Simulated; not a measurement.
# Na$_{3}$AuS$_{2}$: do energies and stresses tell the same story?

These are results of DFT PBE, scalar-relativistic, plane waves, PAW, not measurements.

Plane waves to 420 eV, a k mesh through Γ of 6×6×6 on the computed 12-atom cell and Gaussian smearing (0.02 eV); no spin polarisation.

Relaxed cell: R-3c, a = 7.719 Å, b = 7.719 Å, c = 16.753 Å, α = 90.00°, β = 90.00°, γ = 120.00°, 12 atoms in the primitive cell. Whether it is the stable form of this composition wasn't checked.

Energies at zero smearing and pressures from the stress tensor, at volumes with shape and atoms relaxed:
| V (Å³/atom) | E − E(first) (meV/atom) | P (GPa) |
| --- | --- | --- |
| 21.131 | 0.00 | 4.54 |
| 21.852 | -17.10 | 3.11 |
| 22.572 | -28.27 | 1.90 |
| 23.292 | -34.42 | 0.87 |
| 24.013 | -36.30 | 0.00 |
| 24.733 | -34.57 | -0.74 |
| 25.454 | -29.78 | -1.37 |
| 26.414 | -19.41 | -2.06 |

**Question.** Check P = −dE/dV between neighbouring volumes, and get the bulk modulus from the pressures alone.

**Answer.** With 1 eV/Å³ = 160.2 GPa:
```csv
middle V (Å³/atom),−ΔE/ΔV (GPa),mean P (GPa)
21.491,3.804,3.827
22.212,2.485,2.504
22.932,1.366,1.383
23.653,0.419,0.433
24.373,-0.384,-0.372
25.093,-1.067,-1.056
25.934,-1.729,-1.714
```

The two differ by 0.02 GPa at most. The mean of two end pressures misses the average over a step by about ΔV² P″/12, up to 0.02 GPa here; with that taken off 0.00 GPa remains. Around V = 24.013 Å³/atom, the two neighbours give B = −V ΔP/ΔV = 24.013 × 1.61 / 1.441 = 26.9 GPa, against B0 = 26.7 GPa from the Birch–Murnaghan fit of the energies.

Spin–orbit coupling is left out, which can shift energies with elements as heavy as these.

Cost: 9 runs of about 20 core-minutes in all, on Arm Neoverse V2 (shared hosts).